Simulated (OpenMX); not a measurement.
# As (R-3m) in OpenMX: a series of runs

Runs on As. Level: LDA. Tasks: single point, equation of state.

All numbers are computed with OpenMX 3.8.5; they aren't measurements. Logs are shortened: lines on timing, memory, paths and dates and some standing lists are left out, and cuts for length are marked.

## 1. The structure

Symmetry: R-3m, No. 166, trigonal system. Conventional cell: a = 3.762 Å, b = 3.762 Å, c = 10.542 Å, α = 90.00°, β = 90.00°, γ = 120.00°. Around As (site symmetry 3m) lie 3 As at 2.51 Å.

## 2. Single point, LDA, 21.53 Å³/atom

The input, As.dat:

```
System.CurrrentDirectory             ./
System.Name                          As
DATA.PATH                            ./DFT_DATA13
level.of.stdout                      1
level.of.fileout                     0
Species.Number                       1
<Definition.of.Atomic.Species
  As  As7.0-s3p2d2           As_CA13
Definition.of.Atomic.Species>

Atoms.Number                         2
Atoms.SpeciesAndCoordinates.Unit     FRAC
<Atoms.SpeciesAndCoordinates
    1  As    0.2260000000    0.2260000000    0.2260000000   7.500  7.500
    2  As    0.7740000000    0.7740000000    0.7740000000   7.500  7.500
Atoms.SpeciesAndCoordinates>

Atoms.UnitVectors.Unit               Ang
<Atoms.UnitVectors
     1.8807968987    1.0858785957    3.5140619945
    -1.8807968987    1.0858785957    3.5140619945
     0.0000000000   -2.1717571915    3.5140619945
Atoms.UnitVectors>

scf.XcType                           LDA
scf.SpinPolarization                 off
scf.ElectronicTemperature            580.226
scf.energycutoff                     500.0
scf.maxIter                          100
scf.EigenvalueSolver                 band
scf.Kgrid                            9 9 9
scf.Mixing.Type                      rmm-diisk
scf.Init.Mixing.Weight               0.05
scf.Min.Mixing.Weight                0.001
scf.Max.Mixing.Weight                0.3
scf.Mixing.History                   25
scf.Mixing.StartPulay                8
scf.criterion                        1.0e-8
MD.Type                              nomd
```

Potentials or basis: OpenMX 2013 LDA set, As7.0-s3p2d2, fixed grid of 42 × 42 × 42 points.

On the command line:

```console
openmx As.dat -nt 1 > As.std
```

As.out:

```text
Required cutoff energy (Ryd) for 3D-grids = 500.0000
      Used cutoff energy (Ryd) for 3D-grids = 503.2720, 503.2720, 503.2720
  Num. of grids of a-, b-, and c-axes = 42, 42, 42

  Num.Grid1.    42
  Num.Grid2.    42
  Num.Grid3.    42

  Cell_Volume =    290.589788798952 (Bohr^3)
  GridVol     =      0.003922224771 (Bohr^3)
  Cell vectors (bohr) of the grid cell (gtv)
    gtv_a =  0.084623589969,  0.048857452446,  0.158109863726
    gtv_b = -0.084623589969,  0.048857452446,  0.158109863726
    gtv_c =  0.000000000000, -0.097714904897,  0.158109863726
    |gtv_a| =  0.185868049019
    |gtv_b| =  0.185868049019
    |gtv_c| =  0.185868049020

***********************************************************

***********************************************************
                  SCF history at MD= 1
***********************************************************

   SCF=   1  NormRD=  1.000000000000  Uele= -33.792538594301
   SCF=   2  NormRD=  0.419701172842  Uele= -33.813619885937
   SCF=   3  NormRD=  0.388483389896  Uele= -33.836084056987
   SCF=   4  NormRD=  0.247498174075  Uele= -33.937300111167
   SCF=   5  NormRD=  0.161373288320  Uele= -33.994296523801
   SCF=   6  NormRD=  0.107166930032  Uele= -34.026513195545
   SCF=   7  NormRD=  0.072159184334  Uele= -34.044786171690
   SCF=   8  NormRD=  0.049083207713  Uele= -34.055181300413
   SCF=   9  NormRD=  0.002462613365  Uele= -34.069537866435
   SCF=  10  NormRD=  0.000481162403  Uele= -34.069167733356
   SCF=  11  NormRD=  0.000032597514  Uele= -34.069054892993
   SCF=  12  NormRD=  0.000001755797  Uele= -34.069009023971
   SCF=  13  NormRD=  0.000000089634  Uele= -34.069011907754
   SCF=  14  NormRD=  0.000000003870  Uele= -34.069011782325
   SCF=  15  NormRD=  0.000000000212  Uele= -34.069011780328

***********************************************************
        Total energy (Hartree) at MD = 1
***********************************************************

  Uele.        -34.069011780328

  Ukin.        203.106111067013
  UH0.       -2000.001613830294
  UH1.           0.003014305212
  Una.        -205.398152602306
  Unl.           1.889858612905
  Uxc0.        -16.882431762517
  Uxc1.        -16.882431762517
  Ucore.      1822.032354302094
  Uhub.          0.000000000000
  Ucs.           0.000000000000
  Uzs.           0.000000000000
  Uzo.           0.000000000000
  Uef.           0.000000000000
  UvdW           0.000000000000
  Utot.       -212.133291670412

  Note:
[... 19 lines left out ...]
  (see also PRB 72, 045121(2005) for the energy contributions)

  Chemical potential (Hartree)      -0.167384643961

***********************************************************
           Eigenvalues (Hartree) of SCF KS-eq.
***********************************************************

   Chemical Potential (Hatree) =  -0.16738464396116
   Number of States            =  30.00000000000005
   Eigenvalues
              Up-spin           Down-spin

   kloop=0
   k1=  -0.44444 k2=  -0.44445 k3=  -0.44444

    1   -1.50309343746940  -1.50309343746940
    2   -1.50309343588516  -1.50309343588516
    3   -1.50143962547777  -1.50143962547777
    4   -1.50143962233085  -1.50143962233085
    5   -1.49970668532065  -1.49970668532065
    6   -1.49891259088593  -1.49891259088593
[... 14 lines left out ...]
   21    0.23176411666977   0.23176411666977
   22    0.29995326548461   0.29995326548461
   [... 16 higher levels ...]

   kloop=1
   k1=  -0.44444 k2=  -0.44445 k3=  -0.33333

    1   -1.50317650329425  -1.50317650329425
    2   -1.50298301089199  -1.50298301089199
    3   -1.50142970944572  -1.50142970944572
    4   -1.50138035926001  -1.50138035926001
    5   -1.49974287392185  -1.49974287392185
    6   -1.49900794908057  -1.49900794908057
[... 14 lines left out ...]
   21    0.25407829817780   0.25407829817780
   22    0.29783163068554   0.29783163068554
   [... 16 higher levels ...]

   [... 362 further k-points ...]

   kloop=364
   k1=   0.00000 k2=  -0.00000 k3=   0.00000

    1   -1.50344106554312  -1.50344106554312
    2   -1.50344106450074  -1.50344106450074
    3   -1.50159089321381  -1.50159089321381
    4   -1.50159089020887  -1.50159089020887
    5   -1.49981223321135  -1.49981223321135
    6   -1.49881582602508  -1.49881582602508
[... 14 lines left out ...]
   21    0.11878942512286   0.11878942512286
   22    0.17460357228234   0.17460357228234
   [... 16 higher levels ...]

***********************************************************
                   Mulliken populations
***********************************************************

  Total spin moment (muB)   0.000000000

                    Up spin      Down spin     Sum           Diff
      1   As      7.500000000  7.500000000  15.000000000   0.000000000
      2   As      7.500000000  7.500000000  15.000000000   0.000000000

 Sum of MulP: up   =    15.00000 down          =    15.00000
              total=    30.00000 ideal(neutral)=    30.00000

  Decomposed Mulliken populations

    1   As          Up spin      Down spin     Sum           Diff
            multiple
  s           0    0.901637020  0.901637020   1.803274041   0.000000000
   sum over m      0.901637020  0.901637020   1.803274041   0.000000000
  s           1    0.009417996  0.009417996   0.018835992   0.000000000
   sum over m      0.009417996  0.009417996   0.018835992   0.000000000
  s           2   -0.002370951 -0.002370951  -0.004741901   0.000000000
   sum over m     -0.002370951 -0.002370951  -0.004741901   0.000000000
   sum over m+mul  0.908684066  0.908684066   1.817368131   0.000000000
  px          0    0.466849691  0.466849691   0.933699382   0.000000000
  py          0    0.466849591  0.466849591   0.933699182   0.000000000
  pz          0    0.516084360  0.516084360   1.032168719   0.000000000
   sum over m      1.449783642  1.449783642   2.899567284   0.000000000
  px          1   -0.008604939 -0.008604939  -0.017209878   0.000000000
  py          1   -0.008604971 -0.008604971  -0.017209942   0.000000000
  pz          1   -0.011856210 -0.011856210  -0.023712420   0.000000000
   sum over m     -0.029066120 -0.029066120  -0.058132239   0.000000000
   sum over m+mul  1.420717522  1.420717522   2.841435044   0.000000000
  d3z^2-r^2   0    0.999866624  0.999866624   1.999733247   0.000000000
  dx^2-y^2    0    0.999890894  0.999890894   1.999781789   0.000000000
  dxy         0    0.999890894  0.999890894   1.999781788   0.000000000
  dxz         0    0.999858518  0.999858518   1.999717036   0.000000000
  dyz         0    0.999858518  0.999858518   1.999717036   0.000000000
   sum over m      4.999365448  4.999365448   9.998730896   0.000000000
  d3z^2-r^2   1    0.022986100  0.022986100   0.045972199   0.000000000
  dx^2-y^2    1    0.031090359  0.031090359   0.062180717   0.000000000
  dxy         1    0.031090381  0.031090381   0.062180763   0.000000000
  dxz         1    0.043033135  0.043033135   0.086066270   0.000000000
  dyz         1    0.043032989  0.043032989   0.086065978   0.000000000
   sum over m      0.171232964  0.171232964   0.342465928   0.000000000
   sum over m+mul  5.170598412  5.170598412  10.341196824   0.000000000

    2   As          Up spin      Down spin     Sum           Diff
            multiple
  s           0    0.901637020  0.901637020   1.803274041   0.000000000
   sum over m      0.901637020  0.901637020   1.803274041   0.000000000
  s           1    0.009417996  0.009417996   0.018835992   0.000000000
   sum over m      0.009417996  0.009417996   0.018835992   0.000000000
  s           2   -0.002370951 -0.002370951  -0.004741901   0.000000000
   sum over m     -0.002370951 -0.002370951  -0.004741901   0.000000000
   sum over m+mul  0.908684066  0.908684066   1.817368131   0.000000000
  px          0    0.466849691  0.466849691   0.933699382   0.000000000
  py          0    0.466849591  0.466849591   0.933699182   0.000000000
  pz          0    0.516084360  0.516084360   1.032168719   0.000000000
   sum over m      1.449783642  1.449783642   2.899567284   0.000000000
  px          1   -0.008604939 -0.008604939  -0.017209878   0.000000000
  py          1   -0.008604971 -0.008604971  -0.017209942   0.000000000
  pz          1   -0.011856210 -0.011856210  -0.023712420   0.000000000
   sum over m     -0.029066120 -0.029066120  -0.058132239   0.000000000
   sum over m+mul  1.420717522  1.420717522   2.841435044   0.000000000
  d3z^2-r^2   0    0.999866624  0.999866624   1.999733247   0.000000000
  dx^2-y^2    0    0.999890894  0.999890894   1.999781789   0.000000000
  dxy         0    0.999890894  0.999890894   1.999781788   0.000000000
  dxz         0    0.999858518  0.999858518   1.999717036   0.000000000
  dyz         0    0.999858518  0.999858518   1.999717036   0.000000000
   sum over m      4.999365448  4.999365448   9.998730896   0.000000000
  d3z^2-r^2   1    0.022986100  0.022986100   0.045972199   0.000000000
  dx^2-y^2    1    0.031090359  0.031090359   0.062180717   0.000000000
  dxy         1    0.031090381  0.031090381   0.062180763   0.000000000
  dxz         1    0.043033135  0.043033135   0.086066270   0.000000000
  dyz         1    0.043032989  0.043032989   0.086065978   0.000000000
   sum over m      0.171232964  0.171232964   0.342465928   0.000000000
   sum over m+mul  5.170598412  5.170598412  10.341196824   0.000000000

***********************************************************
       xyz-coordinates (Ang) and forces (Hartree/Bohr)
***********************************************************

<coordinates.forces
  2
    1    As    -0.00000  -0.00000   2.38253  -0.000000007027  0.000262361008  0.020436185007
    2    As    -0.00000  -0.00000   8.15965   0.000000007027 -0.000262361008 -0.020436185007
coordinates.forces>

***********************************************************
       Fractional coordinates of the final structure
***********************************************************

     1     As     0.22600000000000   0.22600000000000   0.22600000000000
     2     As     0.77400000000000   0.77400000000000   0.77400000000000
```

It took 2 min on 1 thread of Intel Xeon Platinum 8375C at 2.90GHz (Ice Lake), shared host; peak memory 0.7 GiB.

What came out:

```
Free energy            : -5772.4425 eV
Largest force          : 1.051 eV/Å
Band gap on the k mesh : none (metal or under the smearing width)
```

Caveat: the basis has few d functions beyond the semicore shells, which can make volumes several per cent too large; the basis of atomic orbitals isn't converged, which shifts pressures, moduli and gaps; forces of over 1 eV/Å show positions far from the minimum, so gaps and moduli don't describe the material at rest.

## 3. Single point, LDA, 21.10 Å³/atom (volume scaled by 0.98)

Changes to As.dat since step 2:

```diff
@@ -19,5 +19,5 @@
 <Atoms.UnitVectors
-     1.8807968987    1.0858785957    3.5140619945
-    -1.8807968987    1.0858785957    3.5140619945
-     0.0000000000   -2.1717571915    3.5140619945
+     1.8681737204    1.0785906003    3.4904769752
+    -1.8681737204    1.0785906003    3.4904769752
+     0.0000000000   -2.1571812007    3.4904769752
 Atoms.UnitVectors>
@@ -27,3 +27,2 @@
 scf.ElectronicTemperature            580.226
-scf.energycutoff                     500.0
 scf.maxIter                          100
@@ -39 +38,3 @@
 MD.Type                              nomd
+scf.Ngrid                            42 42 42
+scf.energycutoff                     500.0
```

Potentials or basis: OpenMX 2013 LDA set, As7.0-s3p2d2, fixed grid of 42 × 42 × 42 points.

On the command line:

```console
openmx As.dat -nt 1 > As.std
```

It took 2 min on 1 thread of Intel Xeon Platinum 8375C at 2.90GHz (Ice Lake), shared host; peak memory 0.71 GiB.

The run converged. Its results:

```yaml
Free_energy: -5772.4306 eV
Largest_force: 1.180 eV/Å
Band_gap_on_the_k_mesh: none (metal or under the smearing width)
```

Caveat: the basis has few d functions beyond the semicore shells, which can make volumes several per cent too large; the basis of atomic orbitals isn't converged, which shifts pressures, moduli and gaps; forces of over 1 eV/Å show positions far from the minimum, so gaps and moduli don't describe the material at rest.

## 4. Single point, LDA, 21.96 Å³/atom (volume scaled by 1.02)

Changes to As.dat since step 3:

```diff
@@ -19,5 +19,5 @@
 <Atoms.UnitVectors
-     1.8681737204    1.0785906003    3.4904769752
-    -1.8681737204    1.0785906003    3.4904769752
-     0.0000000000   -2.1571812007    3.4904769752
+     1.8932528703    1.0930700543    3.5373346065
+    -1.8932528703    1.0930700543    3.5373346065
+     0.0000000000   -2.1861401086    3.5373346065
 Atoms.UnitVectors>
```

On the command line:

```console
openmx As.dat -nt 1 > As.std
```

Wall time 1.8 min (1 thread of Intel Xeon Platinum 8375C at 2.90GHz (Ice Lake), shared host); peak memory 0.7 GiB.

Results (log left out):

- Free energy: -5772.4460 eV
- Largest force: 0.816 eV/Å
- Band gap on the k mesh: none (metal or under the smearing width)

Caveat: the basis has few d functions beyond the semicore shells, which can make volumes several per cent too large; the basis of atomic orbitals isn't converged, which shifts pressures, moduli and gaps.

## 5. Single point, LDA, 20.67 Å³/atom (volume scaled by 0.96)

Changes to As.dat since step 4:

```diff
@@ -19,5 +19,5 @@
 <Atoms.UnitVectors
-     1.8932528703    1.0930700543    3.5373346065
-    -1.8932528703    1.0930700543    3.5373346065
-     0.0000000000   -2.1861401086    3.5373346065
+     1.8553776084    1.0712027616    3.4665688483
+    -1.8553776084    1.0712027616    3.4665688483
+     0.0000000000   -2.1424055233    3.4665688483
 Atoms.UnitVectors>
```

On the command line:

```console
openmx As.dat -nt 1 > As.std
```

Wall time 1.8 min (1 thread of Intel Xeon Platinum 8375C at 2.90GHz (Ice Lake), shared host); peak memory 0.72 GiB.

Results (log left out):

| Item | Value |
| --- | --- |
| Free energy | -5772.4092 eV |
| Largest force | 1.313 eV/Å |
| Band gap on the k mesh | none (metal or under the smearing width) |

Caveat: the basis has few d functions beyond the semicore shells, which can make volumes several per cent too large; the basis of atomic orbitals isn't converged, which shifts pressures, moduli and gaps; forces of over 1 eV/Å show positions far from the minimum, so gaps and moduli don't describe the material at rest.

## 6. Single point, LDA, 22.39 Å³/atom (volume scaled by 1.04)

Changes to As.dat since step 5:

```diff
@@ -19,5 +19,5 @@
 <Atoms.UnitVectors
-     1.8553776084    1.0712027616    3.4665688483
-    -1.8553776084    1.0712027616    3.4665688483
-     0.0000000000   -2.1424055233    3.4665688483
+     1.9055470646    1.1001681106    3.5603049553
+    -1.9055470646    1.1001681106    3.5603049553
+     0.0000000000   -2.2003362214    3.5603049553
 Atoms.UnitVectors>
```

Potentials or basis: OpenMX 2013 LDA set, As7.0-s3p2d2, fixed grid of 42 × 42 × 42 points.

On the command line:

```console
openmx As.dat -nt 1 > As.std
```

It took 1.9 min on 1 thread of Intel Xeon Platinum 8375C at 2.90GHz (Ice Lake), shared host; peak memory 0.68 GiB.

The run converged. Its results:

```yaml
Free_energy: -5772.4414 eV
Largest_force: 0.711 eV/Å
Band_gap_on_the_k_mesh: none (metal or under the smearing width)
```

Caveat: the basis has few d functions beyond the semicore shells, which can make volumes several per cent too large; the basis of atomic orbitals isn't converged, which shifts pressures, moduli and gaps.

## 7. Single point, LDA, 20.24 Å³/atom (volume scaled by 0.94)

Changes to As.dat since step 6:

```diff
@@ -19,5 +19,5 @@
 <Atoms.UnitVectors
-     1.9055470646    1.1001681106    3.5603049553
-    -1.9055470646    1.1001681106    3.5603049553
-     0.0000000000   -2.2003362214    3.5603049553
+     1.8424025153    1.0637115881    3.4423263150
+    -1.8424025153    1.0637115881    3.4423263150
+     0.0000000000   -2.1274231763    3.4423263150
 Atoms.UnitVectors>
```

On the command line:

```console
openmx As.dat -nt 1 > As.std
```

It took 2.4 min on 1 thread of Intel Xeon Platinum 8375C at 2.90GHz (Ice Lake), shared host; peak memory 0.74 GiB.

It converged, with:

- Free energy: -5772.3769 eV
- Largest force: 1.568 eV/Å
- Band gap on the k mesh: none (metal or under the smearing width)

Caveat: the basis has few d functions beyond the semicore shells, which can make volumes several per cent too large; the basis of atomic orbitals isn't converged, which shifts pressures, moduli and gaps; forces of over 1 eV/Å show positions far from the minimum, so gaps and moduli don't describe the material at rest.

## 8. Single point, LDA, 22.82 Å³/atom (volume scaled by 1.06)

Changes to As.dat since step 7:

```diff
@@ -19,5 +19,5 @@
 <Atoms.UnitVectors
-     1.8424025153    1.0637115881    3.4423263150
-    -1.8424025153    1.0637115881    3.4423263150
-     0.0000000000   -2.1274231763    3.4423263150
+     1.9176846343    1.1071757398    3.5829826684
+    -1.9176846343    1.1071757398    3.5829826684
+     0.0000000000   -2.2143514796    3.5829826684
 Atoms.UnitVectors>
```

On the command line:

```console
openmx As.dat -nt 1 > As.std
```

It took 2 min on 1 thread of Intel Xeon Platinum 8375C at 2.90GHz (Ice Lake), shared host; peak memory 0.67 GiB.

It converged, with:

| Item | Value |
| --- | --- |
| Free energy | -5772.4297 eV |
| Largest force | 0.615 eV/Å |
| Band gap on the k mesh | none (metal or under the smearing width) |

Caveat: the basis has few d functions beyond the semicore shells, which can make volumes several per cent too large; the basis of atomic orbitals isn't converged, which shifts pressures, moduli and gaps.

## 9. Equation of state, LDA

Potentials or basis: OpenMX 2013 LDA set, As7.0-s3p2d2, fixed grid of 42 × 42 × 42 points.

This step only gathers the single runs of the series.

It converged, with:

```
Equilibrium volume                        : 21.92 Å³/atom
Bulk modulus at fixed shape and positions : 75 GPa
Pressure derivative of the bulk modulus   : 4.0 (rough: it moves with the points fitted)
```

Energy against volume, from the lowest point:
```csv
volume (Å³/atom),energy (meV/atom)
20.239,34.58
20.669,18.43
21.100,7.70
21.530,1.77
21.961,0.00
22.392,2.30
22.822,8.16
```

Caveat: the basis has few d functions beyond the semicore shells, which can make volumes several per cent too large; volumes in these bases differ from converged ones by about 1 %, for some elements by several; the cell was scaled at fixed shape and fractional positions, which overstates the stiffness of a crystal with free parameters, most of all of layers and chains; the basis of atomic orbitals isn't converged, which shifts pressures, moduli and gaps.
